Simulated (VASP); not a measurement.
Set up this calculation in VASP 6.6.1, as the native input.

| Item | Value |
| --- | --- |
| Task | optical spectrum |
| Functional | PBE |
| Potentials or basis | VASP PAW PBE potentials, release 64 (Cd, O) |
| Cutoff | 520 eV |
| k mesh | 8 × 8 × 5 |
| Occupations | gaussian, width 0.02 eV |
| Spin | no spin polarisation |
| Further INCAR settings | ALGO = Normal; EDIFF = 1e-06; NBANDS = 42 |

The structure of CdO lies in POSCAR:

```
CdO
1.0
    3.6438946123      0.0000000000      0.0000000000
   -1.8219473062      3.1557053030      0.0000000000
    0.0000000000      0.0000000000      5.7284941100
Cd O
2 2
Direct
    0.3333333333      0.6666666667      0.9986615200
    0.6666666667      0.3333333333      0.4986615200
    0.3333333333      0.6666666667      0.3862384800
    0.6666666667      0.3333333333      0.8862384800
```

Measurements of this composition are mostly on another form, of space group No. 225.

The input as run:

INCAR

```
  ALGO = Normal
  CSHIFT = 0.1
  EDIFF = 1E-6
  ENCUT = 520
  GGA = PE
  ISIF = 2
  ISMEAR = 0
  LASPH = T
  LCHARG = F
  LOPTICS = T
  LREAL = F
  LWAVE = F
  NBANDS = 42
  NEDOS = 2000
  NELM = 60
  PREC = Accurate
  SIGMA = 0.02
```

KPOINTS

```
k-points
0
Gamma
  8 8 5
```

Potentials or basis: VASP PAW PBE potentials, release 64 (Cd, O).

Launch:

```console
$ cat potpaw_PBE.64/Cd/POTCAR potpaw_PBE.64/O/POTCAR > POTCAR
$ mpirun -np 1 vasp_std > vasp.out
```

It gave:

```json
{
 "Pressure": "3.8 GPa",
 "Largest force": "0.010 eV/Å",
 "Band gap on the k mesh": "none (metal or under the smearing width)"
}
```

Caveat: spectra need much finer meshes, so this one isn't converged; independent-particle spectra lack excitons; the intraband (Drude) part of a metal's response may be missing.

Wall time 32 s on 1 thread of Intel(R) Xeon(R) 6975P-C (Granite Rapids) (shared host), peak memory 0.27 GiB.
